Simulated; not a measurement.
The system is ZnNi.

```
CELL_PARAMETERS angstrom
2.90830 0.00000 0.00000
0.00000 2.90830 0.00000
0.00000 0.00000 2.90830
ATOMIC_POSITIONS crystal
Zn 0.50000 0.50000 0.50000
Ni 0.00000 0.00000 0.00000
```

- Program: an electronic-structure code
- Task: single point
- Functional: PBE
- Potentials or basis: built-in PAW
- Cutoff: 420 eV (not typed: the program's choice for these potentials)
- k mesh: 9 × 9 × 9
- Occupations: fermi-dirac, width 0.05 eV
- Spin: collinear spin, ferromagnetic start
- Starting moments: [0.0, 1.0] μB

On this cell: pressure -2.4 GPa; largest force zero by symmetry; net moment 0.07 μB per cell; site moments Zn -0.00; Ni +0.07 μB; band gap on the k mesh none (metal or under the smearing width).

The same run follows on a disturbed copy (atoms moved at random, drawn with an rms of 0.05 Å):

```xyz
2
Lattice="2.9083 0.0000 0.0000 0.0000 2.9083 0.0000 0.0000 0.0000 2.9083" Properties=species:S:1:pos:R:3 pbc="T T T"
Zn    1.4766    1.5078    1.4558
Ni    0.0491    0.0139   -0.0284
```

Q: What does the disturbed cell give?

A: The energy (extrapolated to zero smearing) moves by +4.6 meV/atom; pressure -2.2 GPa; largest force 0.328 eV/Å; net moment 0.07 μB per cell; site moments Zn -0.00; Ni +0.07 μB; band gap on the k mesh none (metal or under the smearing width).

Forces on the atoms (eV/Å):
```
Zn   0.155 -0.230 -0.174
Ni  -0.155  0.230  0.174
```

Stress tensor (GPa, compression positive):
```
-2.15 -0.14 -0.11
-0.14 -2.21  0.16
-0.11  0.16 -2.16
```

Caveats: the starting moments weren't kept.

Of two timed runs behind this (PBE single point; inputs of 2 atoms), the shorter needed 4.8 s of wall time and the longer 63 s, on one thread of Intel Xeon at 2.3 GHz. Launch command: `dft run input.yaml --threads 1 --pin off --max-ram 3584MiB --backend cpu --events-out ev --progress --plain --runs-dir out`. The hosts were shared, and the program was a development build.
